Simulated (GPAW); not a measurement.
This GPAW 26.7.0 run on LuBi needs a look.

The input run.py:

```python
from ase.dft.bandgap import bandgap
from ase.io import read, write
from gpaw import GPAW, PW
from gpaw.response.df import DielectricFunction

atoms = read('LuBi.cif')

calc = GPAW(mode=PW(650),
            xc='LDA',
            kpts={'size': (4, 4, 4), 'gamma': True},
            occupations={'name': 'fermi-dirac', 'width': 0.05},
            nbands=35,
            convergence={'density': 1e-06},
            maxiter=75,
            txt='gpaw.txt')
atoms.calc = calc
energy = atoms.get_potential_energy()
calc.write('gs.gpw')
write('result.traj', atoms)
print(f'Energy: {energy:.6f} eV')
print('Fermi level:', round(calc.get_fermi_level(), 4), 'eV')
print(f'Gap: {bandgap(calc)[0]:.4f} eV, direct: {bandgap(calc, direct=True)[0]:.4f} eV')

dense = calc.fixed_density(kpts={'size': (5, 5, 5), 'gamma': True},
                           nbands=50, convergence={'bands': 44},
                           update_fermi_level=True, txt='dense.txt')
dense.write('dense.gpw')

df = DielectricFunction('dense.gpw', frequencies={'type': 'nonlinear', 'domega0': 0.05, 'omega2': 10},
                        eta=0.2, ecut=60, nbands=44, rate='eta', txt='df.txt')
for direction in ['x']:
    df.get_dielectric_function(xc='RPA', direction=direction, filename=f'df_{direction}.csv')
```

LuBi.cif

```cif
data_LuBi
_cell_length_a 4.38684379
_cell_length_b 4.38684379
_cell_length_c 4.38684379
_cell_angle_alpha 60.00000000
_cell_angle_beta 60.00000000
_cell_angle_gamma 60.00000000
_space_group_name_H-M_alt 'P1'
_space_group_name_Hall 'P 1'
_space_group_IT_number 1
loop_
_space_group_symop_operation_xyz
'x,y,z'
loop_
_atom_site_label
_atom_site_type_symbol
_atom_site_symmetry_multiplicity
_atom_site_Wyckoff_symbol
_atom_site_fract_x
_atom_site_fract_y
_atom_site_fract_z
_atom_site_occupancy
Bi1 Bi 1 a 0.0000000000 0.0000000000 0.0000000000 1
Lu1 Lu 1 a 0.5000000000 0.5000000000 0.5000000000 1
```

Potentials or basis: the program's PAW data sets (release 1.2.1) made for this functional, pw.

Run with:

```sh
$ OMP_NUM_THREADS=1 python run.py
```

gpaw.txt:

```text
__  _  _
 | _ |_)|_||  |
 |__||  | ||/\| - 26.7.0

Input parameters:
  mode=PW(ecut=650.0),
  convergence={'density': 1e-06},
  kpts=MonkhorstPack(size=(4, 4, 4), gamma=True),
  maxiter=75,
  nbands=35,
[... 248 lines left out ...]
|         18 |         8.489 |     0.000 |
|         19 |         8.489 |     0.000 |
|         20 |         8.728 |     0.000 |
|         21 |         8.728 |     0.000 |
|         22 |         8.728 |     0.000 |
|         23 |         9.535 |     0.000 |
|         24 |         9.535 |     0.000 |
|        ... |               |           |
|         34 |        23.500 |     0.000 |

No gap
No difference between direct/indirect transitions
# Writing to gs.gpw (mode='')
```

On the terminal:

```text
Energy: -11.538784 eV
Fermi level: 7.4977 eV
[... 17 lines left out ...]
  File "response/pair.py", line 97, in get_k_point
  File "new/backwards_compatibility.py", line 329, in psit_nG
TypeError: 'NoneType' object is not subscriptable
```

Task: How did it end, and where is the flaw?

Result: The program refused the input. The input holds a flaw that was put in on purpose: ground state written without wave functions.

Run time: the GPAW run behind this (2 atoms in its input) lasted 38 s of wall time on one thread of Intel Xeon Platinum 8488C (Sapphire Rapids). The host was shared, so the time is rough.
